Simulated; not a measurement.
Method: DFT PBE, scalar-relativistic, plane waves, PAW. Settings: cutoff 420 eV, Γ-centred meshes spaced at most about 0.3 Å⁻¹, and about 0.25 Å⁻¹ or finer for metals (2π included), Gaussian smearing. No spin polarisation.

Each guess is relaxed in cell and atoms at zero pressure, on a coarse mesh first where it starts far from rest and then on a converged one. The steps can't lower the symmetry of the start, but it can rise. Energies are static (0 K, no zero-point motion).

Two unrelaxed guesses for Ge2Mo:

A.

```xyz
6
Lattice="4.4472 0.0000 0.0000 -2.2236 3.8514 0.0000 0.0000 0.0000 7.8126" Properties=species:S:1:pos:R:3 pbc="T T T"
Ge    2.2236    0.0000    0.0000
Ge   -1.1118    1.9257    0.0000
Ge    1.1118    1.9257    0.0000
Ge    0.0000    0.0000    3.9063
Mo    0.0000    0.0000    1.3803
Mo    0.0000    0.0000    6.4323
```

B.

```xyz
6
Lattice="3.0102 0.0000 0.0000 -1.5051 2.6069 0.0000 0.0000 0.0000 11.8670" Properties=species:S:1:pos:R:3 pbc="T T T"
Ge    0.0000    1.7380    7.3694
Ge    1.5051    0.8690    1.4359
Ge    0.0000    1.7380   10.4311
Ge    1.5051    0.8690    4.4976
Mo    0.0000    1.7380    2.9668
Mo    1.5051    0.8690    8.9003
```

Problem. Do they relax into the same structure? If not, which is lower?

Solution. No. B ends lower, by 0.77 eV/atom. A: P6/mmm at 22.3 Å³/atom → P6/mmm at 28.0 Å³/atom; B: P6_3/mmc at 15.5 Å³/atom → P6_3/mmc at 18.5 Å³/atom. Counting Ge atoms around Mo (those within 1.25 times the shortest such distance or 1.15 times the sum of covalent radii; a plus sign parts nearer from farther groups), the end of A has Mo 1+6 and the end of B has Mo 6. The end of A holds Ge–Ge nets (shortest 2.59 Å); in the end of B the shortest Ge–Ge distance is 2.87 Å, near bonding range too. End of A. Conventional cell: a = 5.188 Å, c = 7.216 Å. Ge on a site of symmetry mmm has 4 Ge at 2.59 Å and 4 Mo at 2.83 Å; Ge on a site of symmetry 6/mmm is surrounded by 2 Mo at 2.47 Å; Mo is surrounded by 1 Mo at 2.28 Å, 1 Ge at 2.47 Å and 6 Ge at 2.83 Å. End of B. Conventional cell: a = 2.867 Å, c = 15.585 Å. Around Ge lie 3 Mo at 2.79 Å and 6 Ge at 2.87 Å; Mo has 6 Ge at 2.79 Å and 6 Mo at 2.87 Å.

Ends held by symmetry can be saddle points. Neither end is the lowest form computed: that has space group Pnma (No. 62), is reached from a cell as deposited in COD and lies 0.45 eV/atom below the better end. Even the lowest of the cells shown lies +0.29 eV/atom against the elements. Some structure types and database cells were kept out of the candidates from the start, so a known form may be missing.
